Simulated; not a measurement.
Ba2MgWO6 (started from an entry of an open crystallographic database), relaxed with r2SCAN in a plane-wave code: the symmetry is Fm-3m (No. 225, cubic); conventional cell a = 8.113 Å, 13.35 Å³ an atom. Ba is surrounded by 12 O at 2.87 Å; Mg is surrounded by 6 O at 2.13 Å; W is surrounded by 6 O at 1.93 Å; O is surrounded by 1 W at 1.93 Å and 1 Mg at 2.13 Å and 4 Ba at 2.87 Å. The primitive cell holds 10 atoms in 133.50 Å³. The values are computed, spin-unpolarised, and not measurements.

Computed values: HSE06 (4×4×4) gives a least gap of 4.34 eV, with the direct gap within 0.05 eV of it. r2SCAN's ε∞ is 4.22.

Task: What is the density?

Result: The cell holds 2 Ba, 1 Mg, 1 W, 6 O: M = 2×137.327 + 1×24.305 + 1×183.840 + 6×15.999 = 578.79 u in V = 133.50 Å³. ρ = 1.66054 × M/V = 1.66054 × 578.79/133.50 = 7.199 g/cm³, for the static r2SCAN lattice.

Task: At what wavelength does absorption set in by HSE06, excitons left aside?

Result: λ = 1239.84 eV nm/E: 286 nm for the least gap. That lies in the ultraviolet, so by this gap the crystal is transparent to visible light.

Task: What refractive index and reflectivity at normal incidence follow, below the gap and above the phonons?

Result: n = √4.22 = 2.054; R = ((n − 1)/(n + 1))² = (1.054/3.054)² = 11.9 % a face.

No spin-orbit coupling is included; it can move band edges with weight on the heavy atoms by tenths of an eV.

The meshes of the hybrids are coarse, so their gaps aren't converged to the digits shown.

For a response run the program warns that the ground state's bands aren't all converged, so ε∞ carries an extra error.

Run times: 5 timed runs behind this (inputs of 10 atoms) took 5.9 to 75 s of wall time each (median 20 s), on 2 threads of AMD EPYC 7R13 (Zen 3), plus one NVIDIA H100 GPU for 2 of the runs. Of these: r2SCAN relaxation, 20 s on 2 threads; HSE06 single point, 75 s on one NVIDIA H100 GPU, with 2 threads. Each time covers all that its run computed. The hosts were shared with other jobs. The program was a development build.
